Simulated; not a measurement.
## MgZnO2 under strains and displacements

Level of theory: DFT PBEsol, scalar-relativistic, plane waves, PAW.

Settings: cutoff 420 eV, Γ-centred mesh 12×12×12 on the computed 4-atom cell, Gaussian smearing of 0.02 eV; no spin polarisation.

Reference cell:

```
CELL_PARAMETERS angstrom
1.52181 0.87862 4.94647
-1.52181 0.87862 4.94647
0.00000 -1.75724 4.94647
ATOMIC_POSITIONS crystal
Mg 0.00000 0.00000 0.00000
Zn 0.50000 0.50000 0.50000
O 0.25291 0.25291 0.25291
O 0.74709 0.74709 0.74709
```

Each variant moves atoms of this cell by the vectors given, if any (Å), and then applies a symmetric strain (tensor components, Cartesian axes). The reference cell isn't relaxed at this level. Energies are per atom at zero smearing, counted from the lowest variant. Pressure is positive in compression.

1. strain (xx yy zz yz xz xy, %) 1.69 2.08 1.71 0.04 1.00 0.19; moves: Mg1 (0.020, -0.008, -0.020); Zn2 (-0.003, 0.011, 0.028); O3 (-0.006, -0.023, -0.022); O4 (-0.011, 0.020, 0.015)
2. strain (xx yy zz yz xz xy, %) -1.40 -1.40 0.10 0.00 0.00 0.00; moves: Mg1 (0.000, 0.000, -0.177); Zn2 (0.000, 0.000, 0.107); O3 (0.000, 0.000, 0.184); O4 (0.000, 0.000, -0.114)
3. strain (xx yy zz yz xz xy, %) -1.58 -1.58 -3.08 0.00 0.00 0.00; moves: O3 (0.000, 0.000, 0.042); O4 (0.000, 0.000, -0.042)
4. strain (xx yy zz yz xz xy, %) 0.33 0.33 1.83 0.00 0.00 0.00; moves: O3 (0.000, 0.000, 0.085); O4 (0.000, 0.000, -0.085)
5. strain (xx yy zz yz xz xy, %) 1.34 1.34 10.34 0.00 0.00 0.00; moves: O3 (0.000, 0.000, -0.042); O4 (0.000, 0.000, 0.042)

```tsv
variant	ΔE (meV/atom)	P (GPa)	largest force (eV/Å)	gap on mesh (eV)	space group
1	31.5	-13.08	0.48	1.91	P1
2	?	?	?	?	?
3	0.0	3.85	0.93	2.71	R-3m
4	43.8	-9.41	1.45	2.03	R-3m
5	146.5	-19.62	0.30	1.33	R-3m
```

Q: Give the withheld rows.

A:
| variant | ΔE (meV/atom) | P (GPa) | largest force (eV/Å) | gap on mesh (eV) | space group |
| --- | --- | --- | --- | --- | --- |
| 2 | 217.0 | 2.53 | 3.77 | 1.37 | R3m |

Timing: 5 timed runs behind this (PBEsol single point; inputs of 4 atoms) took 18 s to 2.7 min of wall time each (median 26 s), on one thread (processor not recorded). Launch command: `dft run input.yaml --threads 1 --pin off --max-ram 1331MiB --backend cpu --events-out ev --progress --plain --runs-dir out`. The program was a development build.
